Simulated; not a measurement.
Input, command and steps of a relaxation.

```yaml
crystal:
  lattice:
    - [0.0, 2.9320533144, 2.9320533144]
    - [2.9320533144, 0.0, 2.9320533144]
    - [2.9320533144, 2.9320533144, 0.0]
  atoms:
    - { symbol: Ni, position: [0.5, 0.5, 0.5] }
    - { symbol: Ni, position: [0.25, 0.25, 0.25] }
    - { symbol: Ni, position: [0.75, 0.75, 0.75] }
    - { symbol: Sb, position: [0.0, 0.0, 0.0] }
basis:
  ecutwfc: 420
kpoints:
  mp_grid: { grid: [6, 6, 6] }
hamiltonian:
  xc: pbe
scf:
  occupations: { method: gaussian, width: 0.1 }
  lower_state_search: "off"
output:
  forces: true
  stress: true
  eigenvalues: true
relax:
  adjacent_minimum: "off"
  f_tol: 0.04
  max_steps: 70
  cell: { stress_tol: 0.4 }
```

```bash
dft run input.yaml --threads 1 --pin off --max-ram 2560MiB --backend cpu --events-out ev --progress --plain --runs-dir out
```

Level of theory: DFT PBE, scalar-relativistic, plane waves, PAW.

Of 4 frames 4 are shown, positions in Å and forces in eV/Å; the SCF threshold varies from step to step. Steps run on the plane waves of an earlier cell, with a Pulay correction in the pressure. The basis is chosen afresh for the last frame, the zero of the energies, and at times for earlier ones too; energy and pressure step there, also at an unchanged geometry. Spin polarisation was left out; whether the Ni atoms would carry moments isn't shown by this run.

```xyz
4
Lattice="0.0000 2.9321 2.9321 2.9321 0.0000 2.9321 2.9321 2.9321 0.0000" Properties=species:S:1:pos:R:3:forces:R:3 pbc="T T T" step=1 free_energy_over_end_meV_per_atom=9.32 pressure_GPa=6.60
Ni    2.9321    2.9321    2.9321    0.0000    0.0000    0.0000
Ni    1.4660    1.4660    1.4660    0.0000    0.0000    0.0000
Ni    4.3981    4.3981    4.3981    0.0000    0.0000    0.0000
Sb    0.0000    0.0000    0.0000    0.0000    0.0000    0.0000
4
Lattice="0.0000 2.9621 2.9621 2.9621 0.0000 2.9621 2.9621 2.9621 0.0000" Properties=species:S:1:pos:R:3:forces:R:3 pbc="T T T" step=2 free_energy_over_end_meV_per_atom=0.42 pressure_GPa=1.01
Ni    2.9621    2.9621    2.9621    0.0000    0.0000    0.0000
Ni    1.4810    1.4810    1.4810    0.0000    0.0000    0.0000
Ni    4.4431    4.4431    4.4431    0.0000    0.0000    0.0000
Sb    0.0000    0.0000    0.0000    0.0000    0.0000    0.0000
4
Lattice="0.0000 2.9677 2.9677 2.9677 0.0000 2.9677 2.9677 2.9677 0.0000" Properties=species:S:1:pos:R:3:forces:R:3 pbc="T T T" step=3 free_energy_over_end_meV_per_atom=0.22 pressure_GPa=0.07
Ni    2.9677    2.9677    2.9677    0.0000    0.0000    0.0000
Ni    1.4838    1.4838    1.4838    0.0000    0.0000    0.0000
Ni    4.4515    4.4515    4.4515    0.0000    0.0000    0.0000
Sb    0.0000    0.0000    0.0000    0.0000    0.0000    0.0000
4
Lattice="0.0000 2.9677 2.9677 2.9677 0.0000 2.9677 2.9677 2.9677 0.0000" Properties=species:S:1:pos:R:3:forces:R:3 pbc="T T T" step=4 free_energy_over_end_meV_per_atom=0.00 pressure_GPa=0.04
Ni    2.9677    2.9677    2.9677    0.0000    0.0000    0.0000
Ni    1.4838    1.4838    1.4838    0.0000    0.0000    0.0000
Ni    4.4515    4.4515    4.4515    0.0000    0.0000    0.0000
Sb    0.0000    0.0000    0.0000    0.0000    0.0000    0.0000
```

It took 8.3 s on 1 thread of Arm Neoverse V2, with other jobs on the host, peak memory 0.34 GiB.

The k mesh is coarse.